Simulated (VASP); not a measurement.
# BaO: G0W0 on PBE

BaO, Fm-3m (no. 225), 2 atoms in the cell. PBE, GW; PAW potentials Ba_sv_GW, O_GW (PBE set).

GW scheme: G0W0; Iterations: 1; Orbital cutoff (eV): 450; Response cutoff (eV): 300; Empty bands, in units of the plane waves under the response cutoff: 1.5; Frequency points: 72.

## Input

INCAR.step1:
```
PREC = Accurate ; ENCUT = 450
ISMEAR = 0 ; SIGMA = 0.05
LASPH = True ; LREAL = False
GGA = PE ; ALGO = Normal
EDIFF = 1E-8 ; NELM = 150
LWAVE = True ; LCHARG = False
KPAR = 4
```

INCAR.step2, as INCAR.step1 but for:
```
- ALGO = Normal
- NELM = 150
+ ALGO = Exact
+ NELM = 1
+ ISTART = 1
+ NBANDS = 744
+ LOPTICS = True
```

INCAR.step3:
```
PREC = Accurate ; ENCUT = 450
ISMEAR = 0 ; SIGMA = 0.05
LASPH = True ; LREAL = False
GGA = PE ; ALGO = EVGW0
NBANDS = 744 ; NBANDSGW = 12
ENCUTGW = 300 ; NOMEGA = 72
PRECFOCK = Normal ; ISTART = 1
LWAVE = False ; LCHARG = False
NELMGW = 1 ; KPAR = 4
```

KPOINTS:
```
Automatic mesh
0
Gamma
  4 4 4
  0 0 0
```

POSCAR:
```
BaO
1.0
    0.0000000000      2.7500000000      2.7500000000
    2.7500000000      0.0000000000      2.7500000000
    2.7500000000      2.7500000000      0.0000000000
Ba O
1 1
Direct
    0.0000000000      0.0000000000      0.0000000000
    0.5000000000      0.5000000000      0.5000000000
```

Commands (each step's output is kept before the next begins):
```
cat potpaw_PBE.64/Ba_sv_GW/POTCAR potpaw_PBE.64/O_GW/POTCAR > POTCAR
cp INCAR.step1 INCAR
mpirun -np 4 vasp_std > vasp.out
cp INCAR.step2 INCAR
mpirun -np 4 vasp_std > vasp.out
cp INCAR.step3 INCAR
mpirun -np 4 vasp_std > vasp.out
```

## Result

- Quasiparticle gap on the mesh (eV): 3.27
- Gap of the starting point on the mesh (eV): 1.97
- Quasiparticle gap at the zone centre (eV): 5.50
- Starting gap at the zone centre (eV): 4.20
- Correction of the gap between the band edges on the mesh (eV): 1.30
- Shift of the valence top (eV): -0.99
- Shift of the conduction bottom (eV): 0.31
- Z of the valence top at the zone centre: 0.71

Levels near the gap:

| k point | band | start (eV) | quasiparticle (eV) |
|---|---|---|---|
| 0 0 0 | 5 | -5.74 | -7.64 |
| 0 0 0 | 6 | 4.05 | 3.10 |
| 0 0 0 | 7 | 4.05 | 3.10 |
| 0 0 0 | 8 | 4.05 | 3.10 |
| 0 0 0 | 9 | 8.24 | 8.59 |
| 0 0 0 | 10 | 9.29 | 9.83 |
| 0 0 0 | 11 | 9.29 | 9.83 |
| 0 0 0 | 12 | 9.29 | 9.83 |
| 0.5 0.5 0 | 5 | -6.36 | -8.25 |
| 0.5 0.5 0 | 6 | 4.30 | 3.34 |
| 0.5 0.5 0 | 7 | 4.30 | 3.34 |
| 0.5 0.5 0 | 8 | 4.56 | 3.57 |
| 0.5 0.5 0 | 9 | 6.53 | 6.83 |
| 0.5 0.5 0 | 10 | 10.66 | 11.33 |
| 0.5 0.5 0 | 11 | 13.06 | 14.71 |
| 0.5 0.5 0 | 12 | 13.60 | 14.46 |

VASP 6.6.1 took 376 s on 4 cores (Intel Xeon Platinum 8559C (Emerald Rapids)), a shared host.
